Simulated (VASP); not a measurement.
Runs of VASP 6.6.1 on SiB6. The structure is cubic, space group Pm-3m (No. 221). The conventional cell has a = 4.130 Å, b = 4.130 Å, c = 4.130 Å, α = 90.00°, β = 90.00°, γ = 90.00°. Si (site symmetry m-3m) is surrounded by 24 B at 3.05 Å. B (site symmetry 4mm) has 5 B at 1.69 to 1.73 Å as nearest neighbours. 

```csv
task,level,potentials or basis,cell,k mesh,cutoff (eV),smearing,k mesh for the DOS,occupations for the DOS,other keys,gap on the mesh (eV),pressure (GPa),largest force (eV/Å)
single point,PBEsol,"VASP PAW PBE potentials, release 64 (Si, B)",as given,7 × 7 × 7,520,gaussian 0.05 eV,-,-,-,0.49,2.0,(b)
atomic charges,r2SCAN,"VASP PAW PBE potentials, release 64 (Si, B)",as given,7 × 7 × 7,520,gaussian 0.01 eV,-,-,-,0.55,(a),2.70
density of states,PBE+TS,"VASP PAW PBE potentials, release 64 (Si_GW, B_GW)",as given,7 × 7 × 7,600,gaussian 0.05 eV,-,-,-,0.50,-1.5,2.65
density of states,RPBE+D3(BJ),"VASP PAW PBE potentials, release 64 (Si, B)","atoms moved at random, drawn with an rms of 0.05 Å",7 × 7 × 7,520,fermi-dirac 0.02 eV,-,-,-,0.23,-9.1,3.56
dielectric tensor,PBE+D4,"VASP PAW PBE potentials, release 64 (Si, B)","atoms moved at random, drawn with an rms of 0.1 Å",5 × 5 × 5,520,tetrahedron,-,-,-,none,-,-
band structure,PBEsol+D3(BJ),"VASP PAW PBE potentials, release 64 (Si, B)",as given,7 × 7 × 7,500,gaussian 0.05 eV,-,-,-,0.49,-0.7,(c)
```

Alike in all rows: no spin polarisation.

Q: Estimate the missing entries.

A: (a) 3.8; (b) 2.69; (c) 2.68.

Caveats: the PAW data sets were made with another functional, which shifts forces and pressure a little (some runs); an odd mesh through Γ misses points on the zone boundary, where band edges often lie (some runs); forces of over 1 eV/Å show positions far from the minimum, so gaps and moduli don't describe the material at rest (some runs); pairwise dispersion overbinds metals, which lowers pressure and volume (some runs); tetrahedron occupations give inexact forces and stress in metals (some runs).

A gap of «none» marks a metal or a gap under the smearing width.

Cost: 6 timed runs behind this (inputs of 7 atoms) took 24 s to 6.2 min of wall time each (median 67 s), on one MPI rank of Intel Xeon Platinum 8488C (Sapphire Rapids). Of these: PBEsol single point, 24 s; PBEsol+D3(BJ) band structure, 72 s. Launch command of the longest: `mpirun -np 1 vasp_std > vasp.out`. Each time covers all that its run computed. The hosts were shared with other jobs.
